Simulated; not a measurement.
# CaPd: one contact scaled

The task here is to estimate one member of a computed series from the others.

Program: an electronic-structure code. Level of theory: DFT PBEsol, with the methods named in each step. These are calculated values, not measurements.

**Starting point**

The structure is cubic, space group Pm-3m (No. 221). The conventional cell has a = 3.506 Å, b = 3.506 Å, c = 3.506 Å, α = 90.00°, β = 90.00°, γ = 90.00°. Ca (site symmetry m-3m) has 8 Pd at 3.04 Å in its first shell of neighbours. Pd (site symmetry m-3m) is surrounded by 8 Ca at 3.04 Å.

Structure file:

```
Ca Pd
1.0
     3.50569    0.00000    0.00000
     0.00000    3.50569    0.00000
     0.00000    0.00000    3.50569
Ca Pd
1 1
Cartesian
  0.0000 0.0000 0.0000
  1.7528 1.7528 1.7528
```

Atoms are numbered in the order of the input: Ca1, Pd2.

The first run:

File input.yaml:

```yaml
crystal:
  lattice:
    - [3.50568548, 0.0, 0.0]
    - [0.0, 3.50568548, 0.0]
    - [0.0, 0.0, 3.50568548]
  atoms:
    - { symbol: Ca, position: [0.0, 0.0, 0.0] }
    - { symbol: Pd, position: [0.5, 0.5, 0.5] }
kpoints:
  mp_grid: { grid: [9, 9, 9] }
scf:
  occupations: { method: fermi_dirac, width: 0.05 }
hamiltonian:
  xc: pbesol
  pseudopotentials: { kind: all_electron, lapw: { basis_error: 0.001 } }
output:
  forces: true
  stress: true
  eigenvalues: true
  populations: true
```

Command:

```sh
$ dft run input.yaml --threads 1 --pin off --max-ram 2048MiB --backend cpu --events-out ev --progress --plain --runs-dir out
```

Among the steps run: The bond as given, LAPW; Shortest bond scaled by 1, crystal datasets; Shortest bond scaled by 1.1, LAPW; Shortest bond scaled by 0.82, LAPW; Shortest bond scaled by 0.7, LAPW; Shortest bond scaled by 0.64, LAPW; Shortest bond scaled by 0.64, crystal datasets.

One table of the session follows, with a row left open; its other results are not shown here.

```
             method  length (Å)  force along the bond (eV/Å)  pressure (GPa)  largest force (eV/Å)
               LAPW       1.943                        9.069           23.82                 9.069
               LAPW       2.125                        5.089           13.45                 5.089
               LAPW       2.490                        1.836            2.87                 1.836
               LAPW       3.036                        0.000           -2.10                 0.000
               LAPW       3.340                       -0.827           -0.62                 0.827
                PAW       1.943                        9.016           23.68                 9.016
                PAW       2.125                        5.080           13.42                 5.080
                PAW       2.490                        1.835            2.88                 1.835
                PAW       3.036                        0.000           -2.08                 0.000
                PAW       3.340                            ?               ?                     ?
PAW (cutoff 800 eV)       1.943                        9.008           23.66                 9.008
   crystal datasets       1.943                        9.070           23.82                 9.070
   crystal datasets       3.036                        0.000           -2.10                 0.000
```

**Question.** Estimate the row for PAW, 3.340.

**Answer.** force along the bond (eV/Å): -0.827; pressure (GPa): -0.61; largest force (eV/Å): 0.827.

Limits of these values: Rows by PAW come from runs of the same series that aren't printed here. Warnings in the runs' records: crystal datasets made, gradients without spin orbit.

Cost: 13 timed runs behind this (inputs of 2 atoms) needed 1.7 s to 1.7 min of wall time each (median 7 s), on one thread of Arm Neoverse V2. The hosts were shared, so the times are rough. The program was a development build.
